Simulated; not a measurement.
# SiO2 (P3_221): settings compared

The runs below take SiO2 through band structure, with LDA, PBE.

All numbers are computed with an electronic-structure code; they aren't measurements. Logs are shortened: lines on timing, memory, paths and dates and some standing lists are left out, and cuts for length are marked.

**1. Starting point**

Symmetry: P3_221, No. 154, trigonal system. The conventional cell has a = 4.917 Å, b = 4.917 Å, c = 5.432 Å, α = 90.00°, β = 90.00°, γ = 120.00°. Around Si (site symmetry 2) lie 4 O at 1.61 to 1.62 Å. Around O (site symmetry 1) lie 2 Si at 1.61 to 1.62 Å.

The cell comes from a database or a generator and needn't be the stable form of this composition.

**2. Band structure, LDA**

Input file input.yaml:

```yaml
crystal:
  lattice:
    - [4.9165578074, 0.0, 0.0]
    - [-2.4582789037, 4.2578639604, 0.0]
    - [0.0, 0.0, 5.4316252501]
  atoms:
    - { symbol: Si, position: [0.46879823, 0.0, 0.6666666667] }
    - { symbol: Si, position: [0.53120177, 0.53120177, 0.0] }
    - { symbol: Si, position: [0.0, 0.46879823, 0.3333333333] }
    - { symbol: O, position: [0.73143979, 0.14453836, 0.4521804] }
    - { symbol: O, position: [0.85546164, 0.58690143, 0.1188470667] }
    - { symbol: O, position: [0.41309857, 0.26856021, 0.7855137333] }
    - { symbol: O, position: [0.26856021, 0.41309857, 0.2144862667] }
    - { symbol: O, position: [0.58690143, 0.85546164, 0.8811529333] }
    - { symbol: O, position: [0.14453836, 0.73143979, 0.5478196] }
hamiltonian:
  xc: lda
  pseudopotentials: { kind: paw }
kpoints:
  mp_grid: { grid: [6, 6, 5] }
  band_path:
    path:
      - [[0.0, 0.0, 0.0], [0.5, 0.0, 0.0], [0.3333333333, 0.3333333333, 0.0], [0.0, 0.0, 0.0], [0.0, 0.0, 0.5], [0.5, 0.0, 0.5], [0.3333333333, 0.3333333333, 0.5], [0.0, 0.0, 0.5]]
      - [[0.5, 0.0, 0.5], [0.5, 0.0, 0.0]]
      - [[0.3333333333, 0.3333333333, 0.0], [0.3333333333, 0.3333333333, 0.5]]
    npoints: 10
scf:
  occupations: { method: fermi_dirac, width: 0.05 }
  n_extra_bands: 22
output:
  forces: true
  stress: true
  eigenvalues: true
  fatbands: true
```

Potentials or basis: built-in PAW.

On the command line:

```
> dft run input.yaml --threads 4 --pin off --max-ram 11264MiB --backend cpu --events-out ev --progress --plain --runs-dir out
```

Output:

```text
Warning: RAYON_NUM_THREADS=4 ignored (pool sized by the plan → 4); use --threads N
scf.n_extra_bands = 22 over 24 filled bands (N_el = 48.0): the run solves 46 bands
Engine: dft, aarch64-unknown-linux-gnu
Pseudopotentials: kind: paw
Pseudopotential: Si, paw, valence charge 4, recommended cutoff 420 eV (normal), Si.paw
Pseudopotential: O, paw, valence charge 6, recommended cutoff 420 eV (normal), O.paw
Functional definition: SPW92
  exchange = slater_x
  correlation = pw_c
Crystal: 9 atoms, lattice volume = 113.706 Å³
Basis set: ecut = 420 eV, 2209 PW (Γ)
Bands: 46, of which v1, the nominal top of the filled ones, is band 24 counted from 1 (23 counted from 0)
Symmetry: 6 space group operations
Space group: P3221 (ITA 154), of the structure as read, at distance tolerance 4.8e-5 Å
k-points: 27 of 180 (time reversal used)
Non-local potential: Si, projectors of the file, l = 0: 2, l = 1: 2, l = 2: 2
Non-local potential: O, projectors of the file, l = 0: 2, l = 1: 2, l = 2: 1
PAW form: soft (Blöchl's): semilocal exchange-correlation on the pseudo side does not see the compensation charge
PAW frozen core: Si, regenerated for the run's functional, and the local potential with it (the file was generated under x = pbe(κ = 0.804, μ = 0.2195149727645171), c = pbe(β = 0.06672455060314922))
PAW frozen core: O, regenerated for the run's functional, and the local potential with it (the file was generated under x = pbe(κ = 0.804, μ = 0.2195149727645171), c = pbe(β = 0.06672455060314922))
PAW one-centre angular grid: Si, 110 points (default); XC on 64 Gauss nodes
PAW one-centre angular grid: O, 110 points (default); XC on 64 Gauss nodes
Initial density: superposition of atomic densities (neutral atoms: chi_scale 0, normalization atom), corrected by the library's trained network
Initial wavefunctions: pseudopotential atomic-orbital guess
Functional: x = slater, c = lda
SCF iter   1: F=—  HF=-5168.204452 eV  |F-HF|=—  |Δ(HF+E_count)|=         —  Δρ=1.40e-2  dr2=2.01e-1  ethr=1.77e-3  ⟨swp⟩=6.0  Hψ=6515  notcnv=0  defer=230
preconditioner: auto → Resta (q_TF=auto, 2.363 Å⁻¹)  ε∞=2.5  [insulator: Δε(μ)=5.546 eV  Ē_g=19.426 eV  σ=0.050 eV  W_gap=1.00  n_scr=22 (ndim 8)  ℏωp=24.1 eV  f_vac=0.112  D(μ)=0.00/eV (n_scr^D=0)  ε∞_Penn≈2.5]
SCF iter   2: F=—  HF=-5168.148290 eV  |F-HF|=—  |Δ(HF+E_count)|=   5.62e-2  Δρ=3.95e-3  dr2=5.85e-3  ethr=4.19e-4  ⟨swp⟩=3.0  Hψ=2233  notcnv=0  defer=417
SCF iter   3: F=—  HF=-5168.146549 eV  |F-HF|=—  |Δ(HF+E_count)|=   1.74e-3  Δρ=1.69e-3  dr2=1.92e-3  ethr=1.22e-5  ⟨swp⟩=2.0  Hψ=1456  notcnv=0  defer=417
SCF iter   4: F=—  HF=-5168.146078 eV  |F-HF|=—  |Δ(HF+E_count)|=   4.71e-4  Δρ=6.22e-4  dr2=2.69e-4  ethr=4.01e-6  ⟨swp⟩=1.0  Hψ=825  notcnv=0  defer=417
SCF iter   5: F=—  HF=-5168.146014 eV  |F-HF|=—  |Δ(HF+E_count)|=   6.37e-5  Δρ=1.09e-4  dr2=8.97e-6  ethr=5.60e-7  ⟨swp⟩=1.0  Hψ=825  notcnv=0  defer=417
SCF iter   6: F=—  HF=-5168.146009 eV  |F-HF|=—  |Δ(HF+E_count)|=   5.21e-6  Δρ=1.08e-5  dr2=6.77e-8  ethr=2.08e-10  ⟨swp⟩=12.1  Hψ=7995  notcnv=0
SCF iter   7: F=-5168.146009 eV  HF=-5168.146009 eV  |F-HF|=9.84e-10  |Δ(HF+E_count)|=   1.05e-9  Δρ=1.24e-6  dr2=1.57e-9  ethr=1.41e-10  ⟨swp⟩=2.0  Hψ=3077  notcnv=0
SCF 1 converged in 7 iterations: F = -5168.146009 eV  dr2 = 1.57e-9
NSCF: frozen V_eff on 93 k-points
SCF converged after 7 iterations
Free energy (F): -5168.146009 eV
Harris-Foulkes:  -5168.146009 eV  (|F-HF|=9.84e-10)
Internal energy: -5168.146009 eV  (E = F + TS)
E sigma→0 (E₀):  -5168.146009 eV
Fermi energy:    5.090070 eV
--- Per-component energies (eV) ---
  E_band       = -220.740201
  E_kinetic    = 1200.529102
  E_local      = -2954.589749  (includes V_loc(G=0)·N_el)
  E_nonlocal   = 376.220002
  E_hartree    = 1050.017540
  E_xc         = -602.147620
  E_vxc        = -704.658544  (∫ρ·V_xc dr)
  E_paw        = -2348.928591  (= ΣΔE_a)
  E_vpaw       = -238.293886  (= ΣTr[D̂ρ^β])
  E_aug_tail   = 0.015941  (compensation charges beyond the density's cutoff)
  E_ewald      = -1890.097155
  E_core_change = 0.834521  (= ΣΔE_core)
  E_smearing   = -0.000000  (= −TS)
  E_closure    = -0.000000  (closes the sum)
  Σ components = -5168.146009   (vs F -5168.146009, Δ=0.00e0)
--- Forces (eV/Å), atoms counted from 1 ---
  atom   1  Si     0.03567470    -0.00000000     0.00000000
  atom   2  Si    -0.01783735    -0.03089519    -0.00000000
  atom   3  Si    -0.01783735     0.03089519     0.00000000
  atom   4  O     -0.02115255     0.05110637     0.01514376
  atom   5  O     -0.03368314    -0.04387183     0.01514376
  atom   6  O      0.05483569    -0.00723454     0.01514376
  atom   7  O     -0.03368314     0.04387183    -0.01514376
  atom   8  O     -0.02115255    -0.05110637    -0.01514376
  atom   9  O      0.05483569     0.00723454    -0.01514376
  max |Σ_I F_I| component: 7.81e-17 eV/Å
--- Stress (GPa, compression-positive) ---
       -1.836665       0.000000      -0.000000
        0.000000      -1.836665       0.000000
       -0.000000       0.000000      -2.158932
  P = ⅓ Tr σ = -1.9441 GPa (-19.441 kbar)
--- Band table (eV; the first three rows and the last of 27) ---
  k-point 0: bands = ["-17.0018", "-15.4389", "-15.4389", "-14.7568", "-14.7307", "-14.7307", "-6.0942", "-6.0942", "-3.2914", "-3.2659", "-3.0803", "-3.0803", "-0.8168", "-0.8168", "-0.5597", "-0.3195", "0.6623", "0.6623", "0.6918", "1.1346", "1.1346", "1.4671", "1.8378", "1.8378", "7.8569", "11.1495", "11.1495", "11.6034", "11.6034", "12.7950", "13.5016", "14.0405", "14.4576", "14.4576", "15.1384", "15.1384", "15.9431", "16.6780", "16.7275", "16.7275", "16.8159", "16.8159", "18.3849", "18.3849", "19.6729", "20.3299"]
  k-point 1: bands = ["-16.9222", "-15.8965", "-15.0461", "-14.7560", "-14.7420", "-14.7183", "-6.7661", "-5.2719", "-3.4483", "-3.3270", "-3.3025", "-2.7722", "-0.9034", "-0.6202", "-0.5053", "-0.1850", "0.4732", "0.5833", "0.6497", "0.7635", "1.1127", "1.5667", "1.8813", "2.0311", "8.2505", "10.9925", "11.1360", "11.2342", "11.9359", "12.7917", "13.0474", "14.1226", "14.1400", "14.3583", "14.9999", "15.5116", "15.7544", "16.1854", "16.7388", "16.9342", "17.0547", "17.2448", "17.9541", "18.9469", "19.4928", "19.5670"]
  k-point 2: bands = ["-16.6915", "-16.3351", "-14.8136", "-14.7538", "-14.7495", "-14.7099", "-7.1471", "-4.4623", "-3.8248", "-3.4507", "-3.4267", "-2.5297", "-0.7398", "-0.5165", "-0.4562", "0.0211", "0.2266", "0.2892", "0.4440", "0.6179", "0.9582", "1.8110", "2.0327", "2.0394", "9.2225", "10.3523", "10.8869", "11.2753", "11.9848", "12.3929", "13.2551", "13.6393", "13.6941", "14.7037", "14.9166", "15.5522", "15.6858", "15.8970", "16.4030", "17.2777", "17.2862", "17.4931", "17.9406", "18.9870", "19.5528", "19.6197"]
  k-point 26: bands = ["-16.3929", "-15.8669", "-15.6439", "-14.8502", "-14.8105", "-14.7795", "-5.7805", "-5.2894", "-4.4034", "-3.1106", "-2.8626", "-2.8391", "-1.1451", "-0.7008", "-0.6813", "0.1655", "0.1950", "0.2293", "1.0711", "1.0801", "1.2448", "1.4756", "1.5197", "1.7128", "10.8952", "11.3903", "11.6235", "11.9449", "12.0218", "12.0580", "12.8197", "12.9544", "13.4379", "13.4804", "13.7522", "14.0241", "15.3013", "15.8107", "16.5370", "17.7946", "18.1375", "18.6529", "18.7582", "19.0873", "19.5201", "19.6541"]
```

bands.tsv:

```text
# k_distance	band_0	band_1	band_2	band_3	band_4	band_5	band_6	band_7	band_8	band_9	band_10	band_11	band_12	band_13	band_14	band_15	band_16	band_17	band_18	band_19	band_20	band_21	band_22	band_23	band_24	band_25	band_26	band_27	band_28	band_29	band_30	band_31	band_32	band_33	band_34	band_35	band_36	band_37	band_38	band_39	band_40	band_41	band_42	band_43	band_44	band_45
[... 113 lines left out ...]
5.766762	-21.488108	-20.842483	-20.842483	-19.945191	-19.885021	-19.885021	-10.629413	-10.629413	-9.489998	-8.078726	-8.078726	-7.933854	-6.249140	-5.780463	-5.780463	-4.894738	-4.894738	-4.871804	-3.903648	-3.881342	-3.881342	-3.707819	-3.520037	-3.520037	5.828442	6.512597	6.512597	6.841977	6.841977	6.946375	7.701731	7.701731	8.473242	8.473242	8.604997	8.677927	10.473774	10.473774	11.485795	12.933653	12.933653	13.786007	13.786007	14.033562	14.088408	14.738041
```

It took 16 s on 4 threads of Arm Neoverse V2, shared host; peak memory 0.53 GiB.

What came out:

```yaml
Free_energy: -5168.1460 eV
Pressure: -1.9 GPa
Largest_force: 0.057 eV/Å
Band_gap_on_the_k_mesh: 5.71 eV, indirect (least direct gap 6.02 eV)
Band_gap_along_the_path: 5.71 eV, indirect (least direct gap 6.00 eV)
```

Forces on the atoms (eV/Å):
```
Si   0.036  0.000  0.000
Si  -0.018 -0.031  0.000
Si  -0.018  0.031  0.000
O   -0.021  0.051  0.015
O   -0.034 -0.044  0.015
O    0.055 -0.007  0.015
O   -0.034  0.044 -0.015
O   -0.021 -0.051 -0.015
O    0.055  0.007 -0.015
```

Stress tensor (GPa, compression positive):
```
-1.84  0.00  0.00
 0.00 -1.84  0.00
 0.00  0.00 -2.16
```

Levels at the corners of the path, in eV from the valence-band top:
| point | band 21 | band 22 | band 23 | band 24 | band 25 | band 26 | band 27 | band 28 |
| --- | --- | --- | --- | --- | --- | --- | --- | --- |
| Γ | -1.02 | -0.68 | -0.31 | -0.31 | 5.71 | 9.00 | 9.00 | 9.45 |
| M | -1.04 | -0.77 | -0.27 | -0.03 | 7.97 | 8.69 | 9.40 | 9.40 |
| K | -1.22 | -0.43 | -0.43 | 0.00 | 8.62 | 8.62 | 9.11 | 10.11 |
| Γ | -1.02 | -0.68 | -0.31 | -0.31 | 5.71 | 9.00 | 9.00 | 9.45 |
| A | -1.22 | -0.21 | -0.21 | -0.09 | 7.64 | 7.64 | 8.69 | 9.43 |
| L | -0.89 | -0.85 | -0.60 | -0.18 | 8.66 | 9.11 | 9.32 | 9.47 |
| H | -0.94 | -0.77 | -0.58 | -0.58 | 8.77 | 9.45 | 9.45 | 9.78 |
| A | -1.22 | -0.21 | -0.21 | -0.09 | 7.64 | 7.64 | 8.69 | 9.43 |
| L | -0.89 | -0.85 | -0.60 | -0.18 | 8.66 | 9.11 | 9.32 | 9.47 |
| M | -1.04 | -0.77 | -0.27 | -0.03 | 7.97 | 8.69 | 9.40 | 9.40 |
| K | -1.22 | -0.43 | -0.43 | 0.00 | 8.62 | 8.62 | 9.11 | 10.11 |
| H | -0.94 | -0.77 | -0.58 | -0.58 | 8.77 | 9.45 | 9.45 | 9.78 |

Caveat: the pressure holds a Pulay correction of +0.8 GPa for the finite cutoff; the PAW data sets come from PBE, with cores solved anew for the run's functional, which leaves a small shift of forces and pressure. LDA gaps usually lie below the measured ones, often by a third to a half.

**3. Band structure, PBE**

Edit input.yaml of step 2 so:

```diff
@@ -16,3 +16,3 @@
 hamiltonian:
-  xc: lda
+  xc: pbe
   pseudopotentials: { kind: paw }
@@ -33,2 +33,2 @@
   eigenvalues: true
-  fatbands: true
+  fatbands: false
```

Potentials or basis: built-in PAW.

On the command line:

```
> dft run input.yaml --threads 4 --pin off --max-ram 11264MiB --backend cpu --events-out ev --progress --plain --runs-dir out
```

Output:

```text
Warning: RAYON_NUM_THREADS=4 ignored (pool sized by the plan → 4); use --threads N
scf.n_extra_bands = 22 over 24 filled bands (N_el = 48.0): the run solves 46 bands
[... 1 set-up line as earlier in the session ...]
[... 71 lines left out ...]
  k-point 1: bands = ["-16.8138", "-15.8192", "-15.0020", "-14.7233", "-14.7112", "-14.6889", "-6.3738", "-4.8922", "-3.0536", "-2.9288", "-2.9049", "-2.3821", "-0.5042", "-0.2314", "-0.1286", "0.1866", "0.8438", "0.9507", "1.0172", "1.1257", "1.4755", "1.9134", "2.2277", "2.3757", "8.8328", "11.6068", "11.8195", "11.8548", "12.5564", "13.4259", "13.6763", "14.7589", "14.7691", "15.0244", "15.6171", "16.1298", "16.3938", "16.9011", "17.3851", "17.6475", "17.7532", "17.9259", "18.6145", "19.6593", "20.1790", "20.1934"]
  k-point 2: bands = ["-16.5895", "-16.2437", "-14.7806", "-14.7217", "-14.7181", "-14.6809", "-6.7475", "-4.0801", "-3.4359", "-3.0499", "-3.0259", "-2.1432", "-0.3526", "-0.1345", "-0.0879", "0.4034", "0.6013", "0.6706", "0.8062", "0.9861", "1.3262", "2.1534", "2.3723", "2.3800", "9.8084", "10.9520", "11.5887", "11.8845", "12.5930", "13.0440", "13.9010", "14.2770", "14.3039", "15.3646", "15.5494", "16.2093", "16.3804", "16.5134", "17.0558", "17.9585", "18.0214", "18.2170", "18.5933", "19.6647", "20.2013", "20.2270"]
  k-point 26: bands = ["-16.3037", "-15.7887", "-15.5738", "-14.8112", "-14.7750", "-14.7462", "-5.4009", "-4.9136", "-4.0211", "-2.7119", "-2.4677", "-2.4440", "-0.7461", "-0.3113", "-0.2834", "0.5315", "0.5607", "0.5951", "1.4274", "1.4298", "1.6018", "1.8239", "1.8720", "2.0644", "11.3842", "12.0559", "12.2344", "12.5475", "12.6748", "12.7307", "13.4662", "13.5962", "14.0772", "14.1382", "14.3991", "14.6799", "15.9778", "16.4833", "17.1826", "18.4542", "18.8090", "19.3670", "19.4080", "19.7513", "20.2282", "20.3660"]
```

It took 11 s on 4 threads of Arm Neoverse V2, shared host; peak memory 0.54 GiB.

Results:

```
Free energy             : -5322.1520 eV
Pressure                : 5.6 GPa
Largest force           : 0.284 eV/Å
Band gap on the k mesh  : 5.95 eV, indirect (least direct gap 6.25 eV)
Band gap along the path : 5.95 eV, indirect (least direct gap 6.23 eV)
```

Forces on the atoms (eV/Å):
```
Si   0.050  0.000  0.000
Si  -0.025 -0.044  0.000
Si  -0.025  0.044  0.000
O    0.134 -0.205 -0.144
O    0.111  0.218 -0.144
O   -0.244 -0.013 -0.144
O    0.111 -0.218  0.144
O    0.134  0.205  0.144
O   -0.244  0.013  0.144
```

Stress tensor (GPa, compression positive):
```
5.62 0.00 0.00
0.00 5.62 0.00
0.00 0.00 5.43
```

Levels at the corners of the path, in eV from the valence-band top:
| point | band 22 | band 23 | band 24 | band 25 | band 26 | band 27 |
| --- | --- | --- | --- | --- | --- | --- |
| Γ | -0.68 | -0.30 | -0.30 | 5.95 | 9.30 | 9.30 |
| M | -0.76 | -0.27 | -0.03 | 8.21 | 8.95 | 9.65 |
| K | -0.43 | -0.43 | 0.00 | 8.87 | 8.87 | 9.37 |
| Γ | -0.68 | -0.30 | -0.30 | 5.95 | 9.30 | 9.30 |
| A | -0.21 | -0.21 | -0.09 | 7.89 | 7.89 | 9.05 |
| L | -0.84 | -0.59 | -0.18 | 8.82 | 9.32 | 9.66 |
| H | -0.76 | -0.57 | -0.57 | 8.90 | 9.76 | 9.76 |
| A | -0.21 | -0.21 | -0.09 | 7.89 | 7.89 | 9.05 |
| L | -0.84 | -0.59 | -0.18 | 8.82 | 9.32 | 9.66 |
| M | -0.76 | -0.27 | -0.03 | 8.21 | 8.95 | 9.65 |
| K | -0.43 | -0.43 | 0.00 | 8.87 | 8.87 | 9.37 |
| H | -0.76 | -0.57 | -0.57 | 8.90 | 9.76 | 9.76 |

Caveat: the pressure holds a Pulay correction of +0.6 GPa for the finite cutoff. Expect the measured gap to be larger: semilocal functionals such as PBE lack the derivative discontinuity.
